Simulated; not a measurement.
**SiO2: symmetry broken, then relaxed**

The task, for SiO2: break the symmetry and see whether a relaxation comes back.

Computed with an electronic-structure code (DFT r2SCAN, scalar-relativistic, plane waves, PAW, unless a step's input says otherwise).

2 further runs of the same task are left out: 2 set aside as unsound or not needed.

### Step 1. Starting point

Symmetry: P4_2/mnm, No. 136, tetragonal system. Conventional cell: a = 4.185 Å, b = 4.185 Å, c = 2.669 Å, α = 90.00°, β = 90.00°, γ = 90.00°. Si (site symmetry mmm) has 6 O at 1.76 to 1.81 Å as nearest neighbours. O (site symmetry m2m) has 3 Si at 1.76 to 1.81 Å as nearest neighbours.

As a file:

```cif
data_structure
_symmetry_space_group_name_H-M 'P 1'
_symmetry_Int_Tables_number 1
_cell_length_a 4.1854
_cell_length_b 4.1854
_cell_length_c 2.6687
_cell_angle_alpha 90.000
_cell_angle_beta 90.000
_cell_angle_gamma 90.000
_cell_volume 46.75
loop_
_atom_site_label
_atom_site_type_symbol
_atom_site_fract_x
_atom_site_fract_y
_atom_site_fract_z
_atom_site_occupancy
Si1 Si 0.50000 0.50000 0.50000 1
Si2 Si 0.00000 0.00000 0.00000 1
O1 O 0.69389 0.69389 0.00000 1
O2 O 0.19389 0.80611 0.50000 1
O3 O 0.30611 0.30611 0.00000 1
O4 O 0.80611 0.19389 0.50000 1
```

It goes back to an entry of the Materials Project, which need not be the stable form.

This cell was relaxed beforehand with the same method: volume 7.79 Å³/atom, gap on the mesh 6.51 eV.

### Step 2. Zero of energy

Reference values: F = -3559.3370 eV; pressure -0.01 GPa; largest force 0.002 eV/Å; gap on the mesh 6.51 eV. It was computed beforehand with the settings of the runs below.

### Step 3. Breaking the symmetry

Atom 5 moved 0.06 Å. Displacements in the unstrained cell, with the mean shift removed:

```tsv
atom	ux (Å)	uy (Å)	uz (Å)
Si1	-0.007	0.005	0.006
Si2	-0.007	0.005	0.006
O3	-0.007	0.005	0.006
O4	-0.007	0.005	0.006
O5	0.033	-0.026	-0.028
O6	-0.007	0.005	0.006
```

### Step 4. Single point of the disturbed structure

Contents of input.yaml:

```yaml
crystal:
  lattice:
    - [4.1854060782, 0.0, 0.0]
    - [0.0, 4.1854060782, 0.0]
    - [0.0, 0.0, 2.6687449776]
  atoms:
    - { symbol: Si, position: [0.4984343665, 0.5012189944, 0.5020873081] }
    - { symbol: Si, position: [-0.0015656335, 0.0012189944, 0.0020873081] }
    - { symbol: O, position: [0.692319568, 0.6951041959, 0.0020873081] }
    - { symbol: O, position: [0.192319568, 0.8073337929, 0.5020873081] }
    - { symbol: O, position: [0.3139429658, 0.3000198266, -0.0104365403] }
    - { symbol: O, position: [0.804549165, 0.1951041959, 0.5020873081] }
basis:
  ecutwfc: 500
kpoints:
  mp_grid: { grid: [6, 6, 8] }
hamiltonian:
  xc: r2scan
scf:
  occupations: { method: gaussian, width: 0.05 }
output:
  forces: true
  stress: true
  eigenvalues: true
```

Launch:

```bash
> dft run input.yaml --threads 1 --pin off --max-ram 2560MiB --backend cpu --events-out ev --progress --plain --runs-dir out
```

The log of the run, shortened:

```text
Warning: RAYON_NUM_THREADS=1 ignored (pool sized by the plan → 1); use --threads N
[...]
Pseudopotentials: kind: paw
Pseudopotential: Si, paw, valence charge 4, recommended cutoff 500 eV (meta_gga), Si.paw
Pseudopotential: O, paw, valence charge 6, recommended cutoff 500 eV (meta_gga), O.paw
Functional definition: r2SCAN
[...]
Crystal: 6 atoms, lattice volume = 46.750 Å³
Basis set: ecut = 500 eV, 1177 PW (Γ), exchange–correlation on 128×128×80 points (64 copies of the dense FFT grid, shifted against one another)
Bands: 22, of which v1, the nominal top of the filled ones, is band 16 counted from 1 (15 counted from 0)
Symmetry: 1 space group operations
Space group: P1 (ITA 1), of the structure as read, at distance tolerance 3.6e-5 Å
k-points: 148 of 288 (time reversal used)
[...]
SCF iter   1: F=—  HF=-3559.011903 eV  |F-HF|=—  |Δ(HF+E_count)|=         —  Δρ=1.17e-2  dr2=5.87e-2  dr2_τ=5.23e-1  ethr=1.77e-3  ⟨swp⟩=6.1  Hψ=18154  notcnv=0  defer=4
[...]
SCF iter   7: F=-3559.309215 eV  HF=-3559.309215 eV  |F-HF|=3.32e-9  |Δ(HF+E_count)|=   6.90e-9  Δρ=6.18e-6  dr2=7.50e-9  dr2_τ=7.27e-10  ethr=3.13e-10  ⟨swp⟩=9.4  Hψ=15835  notcnv=0
[...]
SCF converged after 7 iterations
Free energy (F): -3559.309215 eV
[...]
E sigma→0 (E₀):  -3559.309215 eV
Fermi energy:    13.369247 eV
[...]
--- Forces (eV/Å), atoms counted from 1 ---
  atom   1  Si     0.18226112    -0.02582945    -0.35528864
  atom   2  Si     0.00132479     0.00879871    -0.05116218
  atom   3  O      0.03688988     0.04980121     0.00770091
  atom   4  O      0.00986979    -0.29056150    -0.14522584
  atom   5  O     -0.61877598     0.27119306     0.69425110
  atom   6  O      0.38839444    -0.01337053    -0.15032412
[...]
--- Stress (GPa, compression-positive) ---
        0.926606       0.149100      -0.325277
        0.149100      -0.285181      -0.306434
       -0.325277      -0.306434       0.138710
  P = ⅓ Tr σ = 0.2600 GPa (2.600 kbar)
--- Band table (eV; the first three rows and the last of 148) ---
  k-point 0: bands = ["-13.3952", "-9.8351", "-9.7980", "-9.5626", "-0.8820", "3.5904", "3.6936", "3.8095", "4.6811", "4.9606", "6.9412", "6.9693", "7.6039", "9.2275", "9.2550", "10.1124", "16.6261", "17.7768", "19.6129", "19.6284", "22.2109"]
[...]
```

Wall time 56 s (1 thread of Intel Xeon at 2.50GHz (Skylake/Cascade Lake), shared host); peak memory 0.54 GiB.

### Step 5. Relaxing from there

Edit input.yaml of step 4 so:

```diff
@@ -24 +24,6 @@
   eigenvalues: true
+relax:
+  adjacent_minimum: "off"
+  f_tol: 0.01
+  max_steps: 80
+  cell: { stress_tol: 0.1 }
```

Launch:

```bash
> dft run input.yaml --threads 1 --pin off --max-ram 2560MiB --backend cpu --events-out ev --progress --plain --runs-dir out
```

The log of the run, shortened:

```text
Warning: RAYON_NUM_THREADS=1 ignored (pool sized by the plan → 1); use --threads N
[...]
[... 4 set-up lines as earlier in the session ...]
[...]
Crystal: 6 atoms, lattice volume = 46.750 Å³
Basis set: ecut = 500 eV, 1177 PW (Γ), exchange–correlation on 128×128×80 points (64 copies of the dense FFT grid, shifted against one another)
Bands: 22, of which v1, the nominal top of the filled ones, is band 16 counted from 1 (15 counted from 0)
[... 2 set-up lines as earlier in the session ...]
k-points: 148 of 288 (time reversal used)
[...]
[... band rows left out ...]
[...]
--- Relaxed structure (4 steps of the walk, 4 accepted, 1 SCFs on fresh bases) ---
  F+E_penalty+E_count = -3559.33703304 eV   max|allowed force component| = 9.158e-4 eV/Å   (the final SCF, on the basis selected at the relaxed cell)
  cell:  # Å, volume = 46.7478 Å³
    - [4.185331036957892, 7.48980275655845e-5, 8.02176644208337e-7]
    - [7.48980275655845e-5, 4.185240001123502, 5.997449884249193e-7]
    - [5.114927561102287e-7, 3.824160417877833e-7, 2.668767963653091]
  atoms:
    - { symbol: Si, position: [0.49999745164411646, 0.5000029968065997, 0.5000012546570614] }
    - { symbol: Si, position: [-3.860985635608856e-6, -9.143053017067067e-7, 3.733795226226569e-7] }
    - { symbol: O, position: [0.693882120136336, 0.6939043853779177, -1.785446382755906e-7] }
    - { symbol: O, position: [0.19388275988412454, 0.8060948853820994, 0.5000009809733778] }
    - { symbol: O, position: [0.30612351414982164, 0.30609292682478617, -3.2076975958406494e-6] }
    - { symbol: O, position: [0.8061180149712376, 0.19390572001389933, 0.5000007774322728] }
```

It took 5.1 min on 1 thread of Intel Xeon at 2.50GHz (Skylake/Cascade Lake), shared host; peak memory 0.57 GiB.

Relaxation path:

```
step  E - E(step 1) (eV/cell)  largest force component (eV/Å)  pressure (GPa)  volume (Å³)
   1                   0.0000                          0.6943            0.26        46.75
   2                  -0.0203                          0.4152            0.01        46.77
   3                  -0.0278                          0.0072           -0.01        46.75
   4                  -0.0278                          0.0009            0.00        46.75
   5                  -0.0278                          0.0009            0.00        46.75
```

Step 1 is the start. Step 5 repeats the geometry before it on a plane-wave basis chosen anew for that cell, so its energy need not be comparable with the rows above.

|  | before | after | change |
| --- | --- | --- | --- |
| a (Å) | 4.185 | 4.185 | 0.0 % |
| b (Å) | 4.185 | 4.185 | 0.0 % |
| c (Å) | 2.669 | 2.669 | 0.0 % |
| volume (Å³/atom) | 7.79 | 7.79 | 0.0 % |
| shortest distance (Å) | 1.731 | 1.760 | +1.6 % |
| space group (0.01 Å) | P1 | P4_2/mnm | changed |

### Step 6. Outcome

```
                                 quantity                                            value
                  cost of the disturbance                                     4.6 meV/atom
end of the relaxation, from the reference                                    -0.0 meV/atom
                        final space group  P4_2/mnm (tolerance 0.05 Å; reference P4_2/mnm)
                            volume change                                          -0.00 %
```

It comes back to the reference (within 1.5 meV/atom), so the structure resists this disturbance.
